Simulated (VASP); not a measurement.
# SiO₂: electric field gradients, 5 variants

SiO₂, P4_32_12 (no. 96), 12 atoms in the cell. PBE, electric field gradients; PAW potentials Si, O (PBE set).

| Cell | Vzz of O (V/Å²) | Vzz of Si (V/Å²) | Time (s) |
|---|---|---|---|
| as given | 88.50 | -4.22 | 31 |
| last atom moved along z (Å) = 0.01 | 88.41 | -5.03 | 75 |
| last atom moved along z (Å) = 0.02 | 88.30 | 6.31 | 71 |
| last atom moved along z (Å) = 0.05 | 87.89 | 10.73 | 70 |
| last atom moved along z (Å) = 0.1 | 86.94 | 17.78 | 63 |

Limits: Where the asymmetry is near 1, two components of opposite sign are almost equal, so the sign of Vzz can flip with a small change; rows 2, 3, 4, 5: the Si sites differ; the column shows the first in the POSCAR; rows 4, 5: the O sites differ; the column shows the moved one.

## Input of the first row

INCAR:
```
SYSTEM = SiO2
GGA = PE
PREC = Accurate
ENCUT = 600
EDIFF = 1E-7
LREAL = .False.
LASPH = .True.
ALGO = Normal
NELM = 120
LWAVE = .False.
LCHARG = .False.
ISMEAR = 0
SIGMA = 0.02
KPAR = 4
LEFG = .True.
QUAD_EFG = 0 -25.58
```

KPOINTS:
```
k-points
0
Gamma
  5 5 4
```

POSCAR:
```
SiO2
1.0
    4.9755888200      0.0000000000      0.0000000000
    0.0000000000      4.9755888200      0.0000000000
    0.0000000000      0.0000000000      6.9008894400
Si O
4 8
Direct
    0.8032465600      0.8032465600      0.5000000000
    0.6967534400      0.3032465600      0.2500000000
    0.3032465600      0.6967534400      0.7500000000
    0.1967534400      0.1967534400      0.0000000000
    0.7617576300      0.1103870700      0.4320415600
    0.8896129300      0.2382423700      0.0679584400
    0.1103870700      0.7617576300      0.5679584400
    0.2617576300      0.3896129300      0.8179584400
    0.2382423700      0.8896129300      0.9320415600
    0.7382423700      0.6103870700      0.3179584400
    0.3896129300      0.2617576300      0.1820415600
    0.6103870700      0.7382423700      0.6820415600
```

Commands:
```
cat potpaw_PBE.64/Si/POTCAR potpaw_PBE.64/O/POTCAR > POTCAR
mpirun -np 4 vasp_std > vasp.out
```

VASP 6.6.1 took 31 s on 4 cores (Intel Xeon 6975P-C (Granite Rapids)), a shared host.
